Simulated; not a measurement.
Predict the output of the script below (unnamed code's Python interface).

Input file `sriro3_sriro3_pm_3m.cif`:
```cif
data_SrIrO3
_cell_length_a 3.998048
_cell_length_b 3.998048
_cell_length_c 3.998048
_cell_angle_alpha 90.00000
_cell_angle_beta 90.00000
_cell_angle_gamma 90.00000
_symmetry_space_group_name_H-M 'P 1'
_symmetry_Int_Tables_number 1
loop_
_symmetry_equiv_pos_as_xyz
'x, y, z'
loop_
_atom_site_label
_atom_site_type_symbol
_atom_site_fract_x
_atom_site_fract_y
_atom_site_fract_z
Sr1 Sr    0.000000    0.000000    0.000000
Ir2 Ir    0.500000    0.500000    0.500000
O3 O    0.500000    0.500000    0.000000
O4 O    0.500000    0.000000    0.500000
O5 O    0.000000    0.500000    0.500000
```

`sriro3_sro_fm_3m.xyz`
```text
2
Lattice="0.0 2.5663 2.5663 2.5663 0.0 2.5663 2.5663 2.5663 0.0" Properties=species:S:1:pos:R:3 pbc="T T T"
Sr    2.56630000    2.56630000    2.56630000
O     0.00000000    0.00000000    0.00000000
```

The script reads `sriro3_iro2_p4_2_mnm.xyz`:
```text
6
Lattice="4.5051 0.0 0.0 0.0 4.5051 0.0 0.0 0.0 3.1586" Properties=species:S:1:pos:R:3:initial_magmoms:R:1 pbc="T T T"
Ir    0.00000000    0.00000000    0.00000000  0.50
Ir    2.25255000    2.25255000    1.57930000  0.50
O     1.38621927    1.38621927    0.00000000  0.00
O     0.86633073    3.63876927    1.57930000  0.00
O     3.11888073    3.11888073    0.00000000  0.00
O     3.63876927    0.86633073    1.57930000  0.00
```

The script, `sriro3.py`:
```python
'''Reaction energy of SrIrO3 from SrO and IrO2, after relaxing cells and atoms.'''

from collections import Counter
import warnings

import dft as az
from ase.io import read
import numpy as np

POLARISED = {'SrIrO3 Pm-3m', 'IrO2 P4_2/mnm'}


def compute(name, crystal):
    calc = crystal.calculation()
    calc = calc.functional(az.Functional.PBESOL)
    calc = calc.basis(500)
    calc = calc.kpoints(spacing=0.14)
    calc = calc.occupations('fermi_dirac', width=0.02).stress()
    if name in POLARISED:
        calc = calc.spin('collinear')
    calc = calc.relax(force_tolerance=0.01, cell=True)
    return calc.run(threads=1)


def counts(outcome):
    return Counter(site.symbol for site in outcome.lattice.sites)


def volume_per_atom(outcome):
    return abs(np.linalg.det(outcome.lattice.cell_ang)) / len(outcome.lattice.sites)

warnings.simplefilter('ignore', az.DeckWarning)

phases = {}
atoms = read('sriro3_sriro3_pm_3m.cif')
sriro3_pm_3m = az.Crystal.from_ase(atoms).moments(Ir=0.5)
phases['SrIrO3 Pm-3m'] = sriro3_pm_3m
sro_fm_3m = az.Crystal.from_extxyz('sriro3_sro_fm_3m.xyz')
phases['SrO Fm-3m'] = sro_fm_3m
iro2_p4_2_mnm = az.Crystal.from_extxyz('sriro3_iro2_p4_2_mnm.xyz')
phases['IrO2 P4_2/mnm'] = iro2_p4_2_mnm

done = {name: compute(name, crystal) for name, crystal in phases.items()}

# balance the reaction cell by cell
elements = sorted(counts(done['SrIrO3 Pm-3m']))
matrix = np.array([[counts(done[name])[e] for name in ('SrO Fm-3m', 'IrO2 P4_2/mnm')] for e in elements], float)
x = np.linalg.lstsq(matrix, [counts(done['SrIrO3 Pm-3m'])[e] for e in elements], rcond=None)[0]
energy = done['SrIrO3 Pm-3m'].report['energy_sigma0_ev'] - sum(k * done[name].report['energy_sigma0_ev'] for k, name in zip(x, ('SrO Fm-3m', 'IrO2 P4_2/mnm')))
n = len(done['SrIrO3 Pm-3m'].lattice.sites)
before = sum(k * len(done[name].lattice.sites) * volume_per_atom(done[name]) for k, name in zip(x, ('SrO Fm-3m', 'IrO2 P4_2/mnm'))) / n
print(f'{x[0]:.3f} cells of SrO Fm-3m + {x[1]:.3f} cells of IrO2 P4_2/mnm -> 1 cell of SrIrO3 Pm-3m')
print(f'reaction energy {1000 * energy / n:+.1f} meV/atom ({96.4853 * energy / n:+.2f} kJ per mole of atoms)')
print(f'volume per atom {before:.3f} -> {volume_per_atom(done["SrIrO3 Pm-3m"]):.3f} A^3')
```

```console
$ python sriro3.py
RunWarning: the starting moments were not kept: the SCF closed with an absolute magnetisation of 2.8e-6 μB, where they sum to 1 μB in size (2 sites). That is at most 0.1 of that sum. Measured as [...]
1.000 cells of SrO Fm-3m + 0.500 cells of IrO2 P4_2/mnm -> 1 cell of SrIrO3 Pm-3m
reaction energy +86.8 meV/atom (+8.37 kJ per mole of atoms)
volume per atom 13.026 -> 12.212 A^3
```
(Warnings from the package without file and line, shortened, repeats left out.)

The reaction energy is +86.8 meV an atom, so the product lies above the reactants. The volume per atom goes from 13.026 to 12.212 Å³ (-6.2 %).

Notes:
- The SCF didn't keep the moments it started from (some shrank, vanished or turned); what is printed is the state reached.
- Spin-orbit coupling, which matters for elements this heavy, is left out.
- The cells come from databases of deposited and of computed structures, and not all need be stable phases.
- The reactants and the product are the structures named, not necessarily the lowest of each compound, so sign and change of volume hang on that choice. Magnetic phases start from parallel moments and may not end in their lowest magnetic state. A semilocal functional's error on such energies is often 0.05 to 0.1 eV an atom, and 0.1 to 0.3 eV against gases such as O2 or F2.
- The script silences the warnings on its input, which a real study should read.
- Finished in 6 min on 1 thread of Arm Neoverse V1, with other jobs on the host, peak memory 1 GiB.
